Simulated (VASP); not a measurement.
A run of VASP 6.6.1 is set up as follows.

File INCAR:

```
PREC     = Accurate       # precision mode
ENCUT    = 520            # plane-wave cutoff, eV
EDIFF    = 1E-8           # SCF threshold, eV
ISMEAR   = 0              # smearing method
SIGMA    = 0.02           # smearing width, eV
LREAL    = False          # projectors in reciprocal space
LASPH    = True           # aspherical terms in the spheres
NELM     = 150            # most SCF steps
ALGO     = Fast           # electronic algorithm
ISIF     = 2              # what is computed and relaxed
LWAVE    = False          # write WAVECAR
LCHARG   = False          # write CHGCAR
ISPIN    = 2              # spin polarisation
MAGMOM   = 3 0 0          # initial moments
LORBIT   = 11             # projections on sites
LMAXMIX  = 4              # l up to which the mixer works
GGA      = PE             # functional
LEFG     = True
```

The input KPOINTS:

```
regular mesh
0
Gamma
  10 10 5
```

The input POSCAR:

```
FeSi2
1.0
    2.6840000000      0.0000000000      0.0000000000
    0.0000000000      2.6840000000      0.0000000000
    0.0000000000      0.0000000000      5.1280000000
Fe Si
1 2
Direct
    0.0000000000      0.0000000000      0.0000000000
    0.5000000000      0.5000000000      0.7300000000
    0.5000000000      0.5000000000      0.2700000000
```

Potentials or basis: VASP PAW PBE potentials, release 64 (Fe, Si).

Command:

```console
$ cat potpaw_PBE.64/Fe/POTCAR potpaw_PBE.64/Si/POTCAR > POTCAR
$ mpirun -np 1 vasp_std > vasp.out
```

(1) Estimate the pressure.

(2) Predict the site moments.

(3) Estimate the largest force.

Answers

(1) 3.8 GPa.

(2) Fe +0.16; Si -0.00 μB.

(3) 0.475 eV/Å.

Cost: the VASP run behind this (3 atoms in its input) took 80 s of wall time on one MPI rank of AMD EPYC 7R43 (Zen 3). The host was shared with other jobs.
